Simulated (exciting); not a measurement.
# AlRh (Pm-3m) in exciting: notebook

One crystal, AlRh, is run at these levels: OLYP, BLYP; tasks: band structure, optical spectrum.

All numbers are computed with exciting sodium; they aren't measurements. Logs are shortened: lines on timing, memory, paths and dates and some standing lists are left out, and cuts for length are marked.

### 1 The structure

Symmetry: Pm-3m, No. 221, cubic system. Conventional cell: a = 2.977 Å, b = 2.977 Å, c = 2.977 Å, α = 90.00°, β = 90.00°, γ = 90.00°. Around Rh (site symmetry m-3m) lie 8 Al at 2.58 Å. Al (site symmetry m-3m) has 8 Rh at 2.58 Å as nearest neighbours.

The cell comes from a database or a generator and needn't be the stable form of this composition.

### 2 Band structure, OLYP

input.xml

```xml
<input>
  <title>AlRh</title>
  <structure speciespath="./" tshift="false">
    <crystal scale="5.626324053">
      <basevect>0.999999999999 0.000000000000 0.000000000000</basevect>
      <basevect>0.000000000000 0.999999999999 0.000000000000</basevect>
      <basevect>0.000000000000 0.000000000000 0.999999999999</basevect>
    </crystal>
    <species speciesfile="Rh.xml" rmt="2.3">
      <atom coord="0.500000000000 0.500000000000 0.500000000000"/>
    </species>
    <species speciesfile="Al.xml" rmt="2">
      <atom coord="0.000000000000 0.000000000000 0.000000000000"/>
    </species>
  </structure>
  <groundstate do="fromscratch" ngridk="9 9 9" rgkmax="6.8" gmaxvr="14" lmaxapw="10" lmaxmat="10" lmaxvr="8" stype="Methfessel-Paxton 1" swidth="0.00499791" nempty="14" ValenceRelativity="iora*" epsengy="1e-05" epspot="1e-05" maxscl="60" outputlevel="normal" radialgridtype="expocubic" findlinentype="Wigner_Seitz">
    <libxc exchange="XC_GGA_X_OPTX" correlation="XC_GGA_C_LYP"/>
  </groundstate>
  <properties>
    <bandstructure>
      <plot1d>
        <path steps="120">
          <point coord="0 0 0" label="G"/>
          <point coord="0 0.5 0" label="X"/>
          <point coord="0.5 0.5 0" label="M"/>
          <point coord="0 0 0" label="G"/>
          <point coord="0.5 0.5 0.5" label="R"/>
          <point coord="0 0.5 0" label="X" breakafter="true"/>
          <point coord="0.5 0.5 0" label="M"/>
          <point coord="0.5 0.5 0.5" label="R"/>
        </path>
      </plot1d>
    </bandstructure>
  </properties>
</input>
```

Potentials or basis: all-electron LAPW+lo, shipped species files, valence relativity iora*.

Started as:

```
$ OMP_NUM_THREADS=1 exciting_smp
```

INFO.OUT:

```text
================================================================================
EXCITING SODIUM started
[... 10 lines left out ...]

 Lattice vectors (cartesian) :
      5.6263240530      0.0000000000      0.0000000000
      0.0000000000      5.6263240530      0.0000000000
      0.0000000000      0.0000000000      5.6263240530

 Reciprocal lattice vectors (cartesian) :
      1.1167478531      0.0000000000      0.0000000000
      0.0000000000      1.1167478531      0.0000000000
      0.0000000000      0.0000000000      1.1167478531

 Unit cell volume                           :     178.1042268040
 Brillouin zone volume                      :       1.3927250234

 Species :    1 (Rh)
     parameters loaded from                 :    Rh.xml
     name                                   :    rhodium
     nuclear charge                         :     -45.00000000
     electronic charge                      :      45.00000000
     atomic mass                            :  187585.25100000
     muffin-tin radius                      :       2.30000000
     # of radial points in muffin-tin       :     400

     atomic positions (lattice) :
       1 :   0.50000000  0.50000000  0.50000000

 Species :    2 (Al)
     parameters loaded from                 :    Al.xml
     name                                   :    aluminium
     nuclear charge                         :     -13.00000000
     electronic charge                      :      13.00000000
     atomic mass                            :   49184.33493000
     muffin-tin radius                      :       2.00000000
     # of radial points in muffin-tin       :     300

     atomic positions (lattice) :
       1 :   0.00000000  0.00000000  0.00000000

 Total number of atoms per unit cell        :       2

 Spin treatment                             :    spin-unpolarised

 Number of Bravais lattice symmetries       :      48
 Number of crystal symmetries               :      48

 k-point grid                               :       9    9    9
 Total number of k-points                   :      35
 k-point set is reduced with crystal symmetries

 R^MT_min * |G+k|_max (rgkmax)              :       6.80000000
 Species with R^MT_min                      :       2 (Al)
 Maximum |G+k| for APW functions            :       3.40000000
 Maximum |G| for potential and density      :      14.00000000

 G-vector grid sizes                        :      27    27    27
 Total number of G-vectors                  :    8289

 Maximum angular momentum used for
     APW functions                          :      10
     computing H and O matrix elements      :      10
     potential and density                  :       8
     inner part of muffin-tin               :       2

 Total nuclear charge                       :     -58.00000000
 Total electronic charge                    :      58.00000000
 Total core charge                          :      32.00000000
 Total valence charge                       :      26.00000000

 Number of empty states                     :      14
 Total number of valence states             :      28

 Maximum Hamiltonian size                   :     156
 Maximum number of plane-waves              :     136
 Total number of local-orbitals             :      20

 Exchange-correlation type                  :     100
     libxc; exchange: Handy & Cohen OPTX 01; correlation: Lee, Yang & Parr (see libxc for references)

 Smearing scheme                            :    Methfessel-Paxton order 1, Phys. Rev. B 40, 3616 (1989)
 Smearing width                             :       0.00499791

 Using multisecant Broyden potential mixing
[... 6 lines left out ...]
* Groundstate module started                                                   *
********************************************************************************
 Output level for this task is set to normal

++++++++++++++++++++++++++++++++++++++++++++++++++++++++++++++++++++++++++++++++
[... 5 lines left out ...]
+ SCF iteration number :    1                                                  +
++++++++++++++++++++++++++++++++++++++++++++++++++++++++++++++++++++++++++++++++
 Total energy                               :     -5025.14312598
 _______________________________________________________________
 Fermi energy                               :         0.43715275
 Kinetic energy                             :      5237.87126511
 Coulomb energy                             :    -10103.26397081
 Exchange energy                            :      -156.91214779
 Correlation energy                         :        -2.83827250

 DOS at Fermi energy (states/Ha/cell)       :         6.70276781

 Electron charges :
     core                                   :        32.00000000
     core leakage                           :         0.00130433
     valence                                :        26.00000000
     interstitial                           :         3.81367659
     charge in muffin-tin spheres :
                  atom     1    Rh          :        43.23443925
                  atom     2    Al          :        10.95188416
     total charge in muffin-tins            :        54.18632341
     total charge                           :        58.00000000

++++++++++++++++++++++++++++++++++++++++++++++++++++++++++++++++++++++++++++++++
+ SCF iteration number :    2                                                  +
++++++++++++++++++++++++++++++++++++++++++++++++++++++++++++++++++++++++++++++++
 Total energy                               :     -5030.13520872
 _______________________________________________________________
 Fermi energy                               :         0.41904887
 Kinetic energy                             :      5234.44844129
 Coulomb energy                             :    -10104.69019506
 Exchange energy                            :      -157.05359064
 Correlation energy                         :        -2.83986431

 DOS at Fermi energy (states/Ha/cell)       :         7.93676655

 Electron charges :
     core                                   :        32.00000000
     core leakage                           :         0.00130061
     valence                                :        26.00000000
     interstitial                           :         3.69887607
     charge in muffin-tin spheres :
                  atom     1    Rh          :        43.38708632
                  atom     2    Al          :        10.91403761
     total charge in muffin-tins            :        54.30112393
     total charge                           :        58.00000000
[... 365 lines left out ...]
 RMS change in effective potential (target) :  0.404213E-08  ( 0.100000E-04)
 Absolute change in total energy   (target) :  0.388770E-05  ( 0.100000E-04)
 Charge distance                   (target) :  0.364824E-08  ( 0.100000E-04)

++++++++++++++++++++++++++++++++++++++++++++++++++++++++++++++++++++++++++++++++
+ SCF iteration number :   16                                                  +
++++++++++++++++++++++++++++++++++++++++++++++++++++++++++++++++++++++++++++++++
 Total energy                               :     -5030.17973365
 _______________________________________________________________
 Fermi energy                               :         0.40190470
 Kinetic energy                             :      5233.27640315
 Coulomb energy                             :    -10103.58445643
 Exchange energy                            :      -157.03177046
 Correlation energy                         :        -2.83990991

 DOS at Fermi energy (states/Ha/cell)       :         8.29578572

 Electron charges :
     core                                   :        32.00000000
     core leakage                           :         0.00127684
     valence                                :        26.00000000
     interstitial                           :         3.69628870
     charge in muffin-tin spheres :
                  atom     1    Rh          :        43.37829251
                  atom     2    Al          :        10.92541878
     total charge in muffin-tins            :        54.30371130
     total charge                           :        58.00000000

 RMS change in effective potential (target) :  0.218157E-08  ( 0.100000E-04)
 Absolute change in total energy   (target) :  0.145087E-06  ( 0.100000E-04)
 Charge distance                   (target) :  0.250252E-09  ( 0.100000E-04)

++++++++++++++++++++++++++++++++++++++++++++++++++++++++++++++++++++++++++++++++
| Convergency criteria checked for the last 2 iterations                       +
| Convergence targets achieved. Performing final SCF iteration                 +
++++++++++++++++++++++++++++++++++++++++++++++++++++++++++++++++++++++++++++++++
 Total energy                               :     -5030.17973374
 _______________________________________________________________
 Fermi energy                               :         0.40190470
 Kinetic energy                             :      5233.27640310
 Coulomb energy                             :    -10103.58445647
 Exchange energy                            :      -157.03177046
 Correlation energy                         :        -2.83990991

 DOS at Fermi energy (states/Ha/cell)       :         8.29578547

 Electron charges :
     core                                   :        32.00000000
     core leakage                           :         0.00127684
     valence                                :        26.00000000
     interstitial                           :         3.69628870
     charge in muffin-tin spheres :
                  atom     1    Rh          :        43.37829252
                  atom     2    Al          :        10.92541878
     total charge in muffin-tins            :        54.30371130
     total charge                           :        58.00000000

++++++++++++++++++++++++++++++++++++++++++++++++++++++++++++++++++++++++++++++++
[... 7 lines left out ...]

--------------------------------------------------------------------------------
- CAUTION! Warnings have been written in file WARNING.OUT !                    -
--------------------------------------------------------------------------------
================================================================================
| EXCITING SODIUM stopped                                                      =
================================================================================
```

Run time: 34 s. Hardware: 1 thread of Intel Xeon Platinum 8375C at 2.90GHz (Ice Lake), shared host; peak memory 0.13 GiB.

What came out:

```
Band gap on the k mesh                            : none (metal or under the smearing width)
All electrons inside the program's atomic spheres : Rh 43.38; Al 10.93 (radii Rh 2.3, Al 2.0 bohr)
Density of states at the Fermi level              : 0.30 states/eV per cell
```

Levels at the corners of the path, in eV from the Fermi level:
| point | band 11 | band 12 | band 13 | band 14 | band 15 | band 16 |
| --- | --- | --- | --- | --- | --- | --- |
| Γ | -1.65 | -1.65 | -1.65 | 5.27 | 5.27 | 5.27 |
| X | -3.13 | -3.13 | -1.44 | 0.38 | 6.82 | 10.19 |
| M | -2.78 | -2.39 | -2.39 | -0.47 | 3.65 | 4.59 |
| Γ | -1.65 | -1.65 | -1.65 | 5.27 | 5.27 | 5.27 |
| R | -0.42 | -0.42 | 2.12 | 3.03 | 3.03 | 3.03 |
| X | -3.13 | -3.13 | -1.44 | 0.38 | 6.82 | 10.19 |
| M | -2.78 | -2.39 | -2.39 | -0.47 | 3.65 | 4.59 |
| R | -0.42 | -0.42 | 2.12 | 3.03 | 3.03 | 3.03 |

[end of part 1 of 2]
